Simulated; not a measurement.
## Computed properties of EuBPd$_{3}$

```
CELL_PARAMETERS angstrom
4.19600 0.00000 0.00000
0.00000 4.19600 0.00000
0.00000 0.00000 4.19600
ATOMIC_POSITIONS crystal
Eu 0.00000 0.00000 0.00000
B 0.50000 0.50000 0.50000
Pd 0.00000 0.50000 0.50000
Pd 0.50000 0.00000 0.50000
Pd 0.50000 0.50000 0.00000
```

Atom numbers follow the list: Eu1, B2, Pd3, Pd4, Pd5.

The geometry is COD entry 1511115, unchecked; take it as a test cell.

Semilocal functionals without a Hubbard term describe localised f shells poorly; where the shell is localised, the real material differs.

Other magnetic orders may lie lower; this is the state that the run reached.

No spin–orbit coupling, which matters for the heavy atoms here.

Methods: DFT, PBE, all-electron LAPW, scalar-relativistic; DFT, PBE, PAW with the program's default frozen-core files, scalar-relativistic.

For LAPW: a Γ-centred 8×8×8 k mesh, Fermi–Dirac smearing of 0.05 eV, basis error target 1 meV/atom, spin-polarised from start moments Eu1 7 μB. PAW takes a cutoff of 420 eV at this cell. The runs share mesh, smearing and spin set-up. Values come from LAPW unless marked.

* Pressure at this cell: 19.04 GPa
* Moment of the cell: 6.71 μB
* Löwdin charges (with 0.36 e of the cell spilling out of the atomic basis, so their sizes and signs hang on that basis): Eu1 -0.81, B2 -1.33, Pd3 0.83 e
* Density of states at the Fermi level (0.2 eV bin): 6.18 states/eV per cell
* Volume per atom: 14.78 Å³

**Question.** Give the computed value. Band gap.

**Answer.** none: bands cross the Fermi level, a metal.

**Question.** Moments in the spheres: what does the calculation give?

**Answer.** Eu1 6.62, B2 -0.01, Pd3 -0.01 μB.

**Question.** Predict this quantity. Bader charges (from the PAW run).

**Answer.** Eu1 +1.31, B2 0.00, Pd3 -0.44 e.

Of two timed runs behind this (inputs of 5 atoms), the shorter took 26 s of wall time and the longer 90 s, on 2 threads (processor not recorded). The program was a development build.
